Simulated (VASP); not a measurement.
# CuAu (P4/mmm) in VASP: a series of runs, part 2 of 2

VASP 6.6.1.

### Step 4. Single point, PBE

File INCAR:

```
SYSTEM = CuAu
ADDGRID  = .FALSE.      
ALGO     = Normal         ! electronic algorithm
EDIFF    = 1E-6           ! SCF threshold, eV
ENCUT    = 220            ! plane-wave cutoff, eV
GGA      = PE             ! functional
ISIF     = 2              ! what is computed and relaxed
ISMEAR   = 1              ! smearing method
LASPH    = .TRUE.         ! aspherical terms in the spheres
LCHARG   = .FALSE.        ! write CHGCAR
LREAL    = .FALSE.        ! projectors in reciprocal space
LWAVE    = .FALSE.        ! write WAVECAR
NBANDS   = 18             ! bands
NELM     = 100            ! most SCF steps
PREC     = Accurate       ! precision mode
SIGMA    = 0.2            ! smearing width, eV
```

File KPOINTS:

```
k-points
0
G
  10 10 8
  0 0 0
```

File POSCAR:

```
CuAu
1.0
    2.8107494552      0.0000000000      0.0000000000
    0.0000000000      2.8107494552      0.0000000000
    0.0000000000      0.0000000000      3.6850000000
Au Cu
1 1
Direct
    0.0000000000      0.0000000000      0.0000000000
    0.5000000000      0.5000000000      0.5000000000
```

Potentials or basis: VASP PAW PBE potentials, release 64 (Au, Cu).

The run is started by

```sh
> cat potpaw_PBE.64/Au/POTCAR potpaw_PBE.64/Cu/POTCAR > POTCAR
> mpirun -np 1 vasp_std > vasp.out
```

OUTCAR:

```text
SYSTEM = CuAu
   EDIFF = 1E-6
   ENCUT = 220
   GGA = PE
   ISIF = 2
   ISMEAR = 1
   LASPH = .TRUE.
   LREAL = .FALSE.
   NELM = 100
   PREC = Accurate

 Found    105 irreducible k-points:

 Following reciprocal coordinates:
            Coordinates               Weight
  0.000000  0.000000  0.000000      1.000000
  0.100000  0.000000  0.000000      4.000000
  0.200000  0.000000  0.000000      4.000000
  0.300000  0.000000  0.000000      4.000000
  0.400000  0.000000  0.000000      4.000000
  0.500000  0.000000  0.000000      2.000000
   k-points           NKPTS =    105   k-points in BZ     NKDIM =    105   number of bands    NBANDS=     18
   number of dos      NEDOS =    301   number of ions     NIONS =      2
   total plane-waves  NPLWV =   3528
   dimension x,y,z NGX =    14 NGY =   14 NGZ =   18
   dimension x,y,z NGXF=    28 NGYF=   28 NGZF=   36
   ions per type =               1   1
   NGX,Y,Z   is equivalent  to a cutoff of   8.28,  8.28,  8.12 a.u.
   NGXF,Y,Z  is equivalent  to a cutoff of  16.56, 16.56, 16.24 a.u.
 SYSTEM =  CuAu
   PREC   = accura    normal or accurate (medium, high low for compatibility)
   ISTART =      0    job   : 0-new  1-cont  2-samecut
   ICHARG =      2    charge: 1-file 2-atom 10-const
   ISPIN  =      1    spin polarized calculation?
   LNONCOLLINEAR =      F non collinear calculations
   LSORBIT =      F    spin-orbit coupling
[... 54 lines left out ...]

 val. band max:        8.6922575073   @ k =   0.5000   0.1000   0.5000
 cond. band min:       8.6967419535   @ k =   0.5000   0.1000   0.3750
 fundamental gap:      0.0044844462
 Fermi energy:         8.6948541987

 k-point     1 :       0.0000    0.0000    0.0000
  band No.  band energies     occupation
      1      -1.0236      2.00000
      2       2.0904      2.00000
      3       2.2507      2.00000
      4       4.6380      2.00000
      5       4.6380      2.00000
      6       5.6924      2.00000
[... 103 lines left out ...]
      5       4.6119      2.00000
      6       5.4139      2.00000
[... 10 lines left out ...]
     17      24.7392      0.00000
     18      25.8444      0.00000

 [... further k-points ...]

------------------------ aborting loop because EDIFF is reached ----------------------------------------

  FORCE on cell =-STRESS in cart. coord.  units (eV):
  Direction    XX          YY          ZZ          XY          YZ          ZX
  --------------------------------------------------------------------------------------
  -------------------------------------------------------------------------------------
  Total       -9.9777289     -9.9777289    -10.1823950      0.0000000      0.0000000      0.0000000
  in kB     -549.1114760   -549.1114760   -560.3750088      0.0000000      0.0000000      0.0000000
  external PRESSURE =    -552.8659869 kB  Pullay stress =       0.0000000 kB

 VOLUME and BASIS-vectors are now :
 -----------------------------------------------------------------------------
  energy-cutoff  :      220.00
  volume of cell :       29.11
      direct lattice vectors                 reciprocal lattice vectors
     2.810749455  0.000000000  0.000000000     0.355776997  0.000000000  0.000000000
     0.000000000  2.810749455  0.000000000     0.000000000  0.355776997  0.000000000
     0.000000000  0.000000000  3.685000000     0.000000000  0.000000000  0.271370421

 POSITION                                       TOTAL-FORCE (eV/Angst)
 -----------------------------------------------------------------------------------
      0.00000      0.00000      0.00000         0.000000      0.000000      0.000000
      1.40537      1.40537      1.84250         0.000000      0.000000      0.000000
 -----------------------------------------------------------------------------------
    total drift:                                0.000000     -0.000000     -0.000000

  FREE ENERGIE OF THE ION-ELECTRON SYSTEM (eV)
  ---------------------------------------------------
  free  energy   TOTEN  =        -6.4122657073 eV

  energy  without entropy=       -6.4122132998  energy(sigma->0) =       -6.41224824
```

It took 14 s on 1 thread of Intel Xeon Platinum 8375C at 2.90GHz (Ice Lake), shared host; peak memory 0.12 GiB.

The run converged, but a check on its numbers failed (symmetry, net force, bounds or a known fault of this set-up), so they aren't taken as properties of the crystal.

Caveat: the cutoff lies under the usual one of these potentials, so the numbers hold a large basis-set error; the pressure on the cell as given is tens of GPa.

### Step 5. Single point, PBE

INCAR is that of step 4.

KPOINTS is that of step 4.

File POSCAR:

```
CuAu
1.0
    2.8107494552      0.0000000000      0.0000000000
    0.0000000000      2.8107494552      0.0000000000
    0.0000000000      0.0000000000      3.6850000000
Au Cu
1 1
Direct
    0.0257070000      0.0114430000     -0.0258500000
    0.4994280000      0.4658820000      0.5068750000
```

Potentials or basis: VASP PAW PBE potentials, release 64 (Au, Cu).

The run is started by

```sh
> cat potpaw_PBE.64/Au/POTCAR potpaw_PBE.64/Cu/POTCAR > POTCAR
> mpirun -np 1 vasp_std > vasp.out
```

OUTCAR:

```text
SYSTEM = CuAu
   EDIFF = 1E-6
   ENCUT = 220
   GGA = PE
   ISIF = 2
   ISMEAR = 1
   LASPH = .TRUE.
   LREAL = .FALSE.
   NELM = 100
   PREC = Accurate

 Found    404 irreducible k-points:

 Following reciprocal coordinates:
            Coordinates               Weight
  0.000000  0.000000  0.000000      1.000000
  0.100000  0.000000  0.000000      2.000000
  0.000000  0.100000  0.000000      2.000000
  0.200000  0.000000  0.000000      2.000000
  0.000000  0.200000  0.000000      2.000000
  0.300000  0.000000  0.000000      2.000000
   k-points           NKPTS =    404   k-points in BZ     NKDIM =    404   number of bands    NBANDS=     18
   number of dos      NEDOS =    301   number of ions     NIONS =      2
   total plane-waves  NPLWV =   3528
   dimension x,y,z NGX =    14 NGY =   14 NGZ =   18
   dimension x,y,z NGXF=    28 NGYF=   28 NGZF=   36
   ions per type =               1   1
   NGX,Y,Z   is equivalent  to a cutoff of   8.28,  8.28,  8.12 a.u.
   NGXF,Y,Z  is equivalent  to a cutoff of  16.56, 16.56, 16.24 a.u.
 SYSTEM =  CuAu
   PREC   = accura    normal or accurate (medium, high low for compatibility)
   ISTART =      0    job   : 0-new  1-cont  2-samecut
   ICHARG =      2    charge: 1-file 2-atom 10-const
   ISPIN  =      1    spin polarized calculation?
   LNONCOLLINEAR =      F non collinear calculations
   LSORBIT =      F    spin-orbit coupling
   LASPH  =      T    aspherical Exc in radial PAW
   ENCUT  =  220.0 eV  16.17 Ry    4.02 a.u.   3.40  3.40  4.46*2*pi/ulx,y,z
   NELM   =    100;   NELMIN=  2; NELMDL= -5     # of ELM steps
   EDIFF  = 0.1E-05   stopping-criterion for ELM
   LREAL  =      F    real-space projection
   EDIFFG = 0.1E-04   stopping-criterion for IOM
   NSW    =      0    number of steps for IOM
   IBRION =     -1    ionic relax: 0-MD 1-quasi-New 2-CG
   NFREE  =      0    steps in history (QN), initial steepest desc. (CG)
   ISIF   =      2    stress and relaxation
   ISYM   =      2    0-nonsym 1-usesym 2-fastsym
   POTIM  = 0.5000    time-step for ionic-motion
   TEBEG  =    0.0;   TEEND  =   0.0 temperature during run
   PSTRESS=    0.0 pullay stress
   NELECT =      22.0000    total number of electrons
   NUPDOWN=      -1.0000    fix difference up-down
   EMIN   =  10.00;   EMAX   =-10.00  energy-range for DOS
   EFERMI =   0.00;   METHOD = LEGACY
   ISMEAR =     1;   SIGMA  =   0.20  broadening in eV -4-tet -1-fermi 0-gaus
   EFERMI_NEDOS =   21; number of points for ismear=-14 and -15
   IALGO  =     38    algorithm
   IMIX   =      4    mixing-type and parameters
     AMIX     =   0.40;   BMIX     =  1.00
     AMIX_MAG =   1.60;   BMIX_MAG =  1.00
  volume/ion in A,a.u.               =      14.56        98.23
  Fermi-wavevector in a.u.,A,eV,Ry     =   1.491152  2.817868 30.253005  2.223533
  Thomas-Fermi vector in A             =   2.603843
   LORBIT       =      0    0 simple, 1 ext, 2 COOP (PROOUT), +10 PAW based schemes
   GGA     = PE    functional components
   LHFCALC =     F    Hartree Fock is set to
   AEXX    =    0.0000 exact exchange contribution
   IVDW    =     0    specifies the selected vdW correction
   LEPSILON=     F    determine dielectric tensor
   LRPA    =     F    only Hartree local field effects (RPA)
 non-spin polarized calculation
 Methfessel and Paxton  Order N= 1 SIGMA  =   0.20
  energy-cutoff  :      220.00
  volume of cell :       29.11
 maximum number of plane-waves:       229
 NGX is ok and might be reduce to    14
   NGX =  7   NGY =  7   NGZ =  9

 number of electron      22.0000114 magnetization

 Free energy of the ion-electron system (eV)
  ---------------------------------------------------
  ext. energy  EPLUGINS =         0.00000000
  ---------------------------------------------------
  free energy    TOTEN  =        -6.32016399 eV

  energy without entropy =       -6.32002594  energy(sigma->0) =       -6.32011797

 E-fermi :   8.7076     XC(G=0): -12.6215

 val. band max:        8.7061735113   @ k =   0.5000  -0.1000   0.3750
 cond. band min:       8.7151681807   @ k =   0.1000   0.5000   0.3750
 fundamental gap:      0.0089946694
 Fermi energy:         8.7075788899

 k-point     1 :       0.0000    0.0000    0.0000
  band No.  band energies     occupation
      1      -1.0292      2.00000
      2       2.0664      2.00000
      3       2.2292      2.00000
      4       4.5701      2.00000
      5       4.6489      2.00000
      6       5.6712      2.00000
[... 10 lines left out ...]
     17      25.4393      0.00000
     18      26.3039      0.00000
[... 85 lines left out ...]
 k-point     6 :       0.3000    0.0000    0.0000
  band No.  band energies     occupation
      1       0.7739      2.00000
      2       2.6947      2.00000
      3       3.4833      2.00000
      4       3.6513      2.00000
      5       4.8815      2.00000
      6       5.0208      2.00000
[... 10 lines left out ...]
     17      24.0198      0.00000
     18      26.3576      0.00000

 [... further k-points ...]

------------------------ aborting loop because EDIFF is reached ----------------------------------------

  FORCE on cell =-STRESS in cart. coord.  units (eV):
  Direction    XX          YY          ZZ          XY          YZ          ZX
  --------------------------------------------------------------------------------------
  -------------------------------------------------------------------------------------
  Total       -9.5643535     -9.7053903     -9.6646580      0.1111580     -0.3306053     -0.2040442
  in kB     -526.3618919   -534.1236722   -531.8820213      6.1174399    -18.1944351    -11.2293088
  external PRESSURE =    -530.7891951 kB  Pullay stress =       0.0000000 kB

 VOLUME and BASIS-vectors are now :
 -----------------------------------------------------------------------------
  energy-cutoff  :      220.00
  volume of cell :       29.11
      direct lattice vectors                 reciprocal lattice vectors
     2.810749455  0.000000000  0.000000000     0.355776997  0.000000000  0.000000000
     0.000000000  2.810749455  0.000000000     0.000000000  0.355776997  0.000000000
     0.000000000  0.000000000  3.685000000     0.000000000  0.000000000  0.271370421

 POSITION                                       TOTAL-FORCE (eV/Angst)
 -----------------------------------------------------------------------------------
      0.07226      0.03216      3.58974        -0.296278     -0.489859      0.887168
      1.40377      1.30948      1.86783         0.296278      0.489859     -0.887168
 -----------------------------------------------------------------------------------
    total drift:                                0.000657     -0.001631     -0.007568

  FREE ENERGIE OF THE ION-ELECTRON SYSTEM (eV)
  ---------------------------------------------------
  free  energy   TOTEN  =        -6.3201639940 eV

  energy  without entropy=       -6.3200259357  energy(sigma->0) =       -6.32011797
```

OSZICAR:

```text
N       E                     dE             d eps       ncg     rms          rms(c)
DAV:   1     0.725892203354E+02    0.72589E+02   -0.65848E+03 16148   0.751E+02
DAV:   2    -0.599544477747E+01   -0.78585E+02   -0.74125E+02 15000   0.183E+02
DAV:   3    -0.748894213681E+01   -0.14935E+01   -0.14864E+01 17032   0.300E+01
DAV:   4    -0.750324736671E+01   -0.14305E-01   -0.14303E-01 16324   0.261E+00
DAV:   5    -0.750357000120E+01   -0.32263E-03   -0.32263E-03 16190   0.417E-01    0.121E+01
DAV:   6    -0.688449570497E+01    0.61907E+00   -0.90186E+00 15452   0.601E+01    0.552E+00
DAV:   7    -0.635877241658E+01    0.52572E+00   -0.26271E+00 17386   0.594E+01    0.506E+00
DAV:   8    -0.632585221248E+01    0.32920E-01   -0.15490E-01 18798   0.656E+00    0.253E+00
DAV:   9    -0.632050612986E+01    0.53461E-02   -0.14289E-02 21742   0.210E+00    0.127E-01
DAV:  10    -0.632016974673E+01    0.33638E-03   -0.17751E-03 18986   0.551E-01    0.642E-02
DAV:  11    -0.632016998306E+01   -0.23634E-06   -0.11788E-04 20320   0.234E-01    0.284E-02
DAV:  12    -0.632016418909E+01    0.57940E-05   -0.32239E-05 16700   0.142E-01    0.777E-03
DAV:  13    -0.632016399400E+01    0.19509E-06   -0.32951E-06 11616   0.429E-02
   1 F= -.63201640E+01 E0= -.63201180E+01  d E =-.138058E-03
```

It took 51 s on 1 thread of Intel Xeon Platinum 8375C at 2.90GHz (Ice Lake), shared host; peak memory 0.16 GiB.

The run converged, but a check on its numbers failed (symmetry, net force, bounds or a known fault of this set-up), so they aren't taken as properties of the crystal.

Caveat: the cutoff lies under the usual one of these potentials, so the numbers hold a large basis-set error; the cell as given lies far from equilibrium.

### Step 6. Single point, PBE

INCAR: that of step 5 with these lines changed.

```diff
@@ -4,3 +4,3 @@
 EDIFF    = 1E-6           ! SCF threshold, eV
-ENCUT    = 220            ! plane-wave cutoff, eV
+ENCUT    = 900            ! plane-wave cutoff, eV
 GGA      = PE             ! functional
```

File KPOINTS:

```
k-points
0
G
  5 5 4
  0 0 0
```

File POSCAR:

```
CuAu
1.0
    2.8107494552      0.0000000000      0.0000000000
    0.0000000000      2.8107494552      0.0000000000
    0.0000000000      0.0000000000      3.6850000000
Au Cu
1 1
Direct
    0.0000000000      0.0000000000      0.0000000000
    0.5000000000      0.5000000000      0.5000000000
```

Potentials or basis: VASP PAW PBE potentials, release 64 (Au, Cu).

The run is started by

```sh
> cat potpaw_PBE.64/Au/POTCAR potpaw_PBE.64/Cu/POTCAR > POTCAR
> mpirun -np 1 vasp_std > vasp.out
```

OUTCAR:

```text
SYSTEM = CuAu
   EDIFF = 1E-6
   ENCUT = 900
   GGA = PE
   ISIF = 2
   ISMEAR = 1
   LASPH = .TRUE.
   LREAL = .FALSE.
   NELM = 100
   PREC = Accurate

 Found     18 irreducible k-points:

 Following reciprocal coordinates:
            Coordinates               Weight
  0.000000  0.000000  0.000000      1.000000
  0.200000  0.000000  0.000000      4.000000
  0.400000  0.000000  0.000000      4.000000
  0.200000  0.200000  0.000000      4.000000
  0.400000  0.200000  0.000000      8.000000
[... 204 lines left out ...]
------------------------ aborting loop because EDIFF is reached ----------------------------------------

  FORCE on cell =-STRESS in cart. coord.  units (eV):
  Direction    XX          YY          ZZ          XY          YZ          ZX
  --------------------------------------------------------------------------------------
  -------------------------------------------------------------------------------------
  Total        0.8131067      0.8131067      0.6739317      0.0000000      0.0000000      0.0000000
  in kB       44.7482816     44.7482816     37.0889627      0.0000000      0.0000000      0.0000000
  external PRESSURE =      42.1951753 kB  Pullay stress =       0.0000000 kB

 VOLUME and BASIS-vectors are now :
 -----------------------------------------------------------------------------
  energy-cutoff  :      900.00
  volume of cell :       29.11
      direct lattice vectors                 reciprocal lattice vectors
     2.810749455  0.000000000  0.000000000     0.355776997  0.000000000  0.000000000
     0.000000000  2.810749455  0.000000000     0.000000000  0.355776997  0.000000000
     0.000000000  0.000000000  3.685000000     0.000000000  0.000000000  0.271370421

 POSITION                                       TOTAL-FORCE (eV/Angst)
 -----------------------------------------------------------------------------------
      0.00000      0.00000      0.00000         0.000000      0.000000      0.000000
      1.40537      1.40537      1.84250         0.000000      0.000000      0.000000
 -----------------------------------------------------------------------------------
    total drift:                                0.000000      0.000000      0.000000

  FREE ENERGIE OF THE ION-ELECTRON SYSTEM (eV)
  ---------------------------------------------------
  free  energy   TOTEN  =        -7.1495477960 eV

  energy  without entropy=       -7.1476823748  energy(sigma->0) =       -7.14892599
```

OSZICAR:

```text
N       E                     dE             d eps       ncg     rms          rms(c)
DAV:   1     0.180129472182E+03    0.18013E+03   -0.15298E+04   680   0.260E+03
DAV:   2     0.282930691999E+01   -0.17730E+03   -0.16667E+03   650   0.406E+02
DAV:   3    -0.793440158215E+01   -0.10764E+02   -0.10438E+02   740   0.987E+01
DAV:   4    -0.810731195025E+01   -0.17291E+00   -0.17273E+00   816   0.112E+01
DAV:   5    -0.811076666967E+01   -0.34547E-02   -0.34545E-02   840   0.148E+00    0.114E+01
DAV:   6    -0.754296571398E+01    0.56780E+00   -0.64511E+00   702   0.703E+01    0.533E+00
DAV:   7    -0.721457564404E+01    0.32839E+00   -0.24806E+00   804   0.721E+01    0.541E+00
DAV:   8    -0.715642308944E+01    0.58153E-01   -0.19708E-01   898   0.115E+01    0.258E+00
DAV:   9    -0.714969456179E+01    0.67285E-02   -0.15761E-02   980   0.300E+00    0.986E-02
DAV:  10    -0.714955588984E+01    0.13867E-03   -0.17517E-03   808   0.494E-01    0.797E-02
DAV:  11    -0.714955176097E+01    0.41289E-05   -0.59446E-05   886   0.830E-02    0.255E-02
DAV:  12    -0.714954818723E+01    0.35737E-05   -0.67092E-06   976   0.699E-02    0.562E-03
DAV:  13    -0.714954779598E+01    0.39125E-06   -0.27269E-07   374   0.106E-02
   1 F= -.71495478E+01 E0= -.71489260E+01  d E =-.186542E-02
```

stdout:

```text
POSCAR found type information on POSCAR AuCu
 POSCAR found :  2 types and       2 ions
 scaLAPACK will be used
 LDA part: xc-table for (Slater+PW92), standard interpolation
 POSCAR, INCAR and KPOINTS ok, starting setup
 FFT: planning ... GRIDC
 FFT: planning ... GRID_SOFT
 FFT: planning ... GRID
 WAVECAR not read
 entering main loop
```

It took 20 s on 1 thread of Intel Xeon Platinum 8375C at 2.90GHz (Ice Lake), shared host; peak memory 0.18 GiB.

The run converged, but some of its settings lie outside the range that counts as converged, so its numbers aren't taken as properties of the crystal.

Results:

```
Free energy            : -7.1495 eV
Pressure               : 4.2 GPa
Band gap on the k mesh : none (metal or under the smearing width)
```

Caveat: the k mesh is coarse (spacing up to 0.45 Å⁻¹), so the values aren't converged.
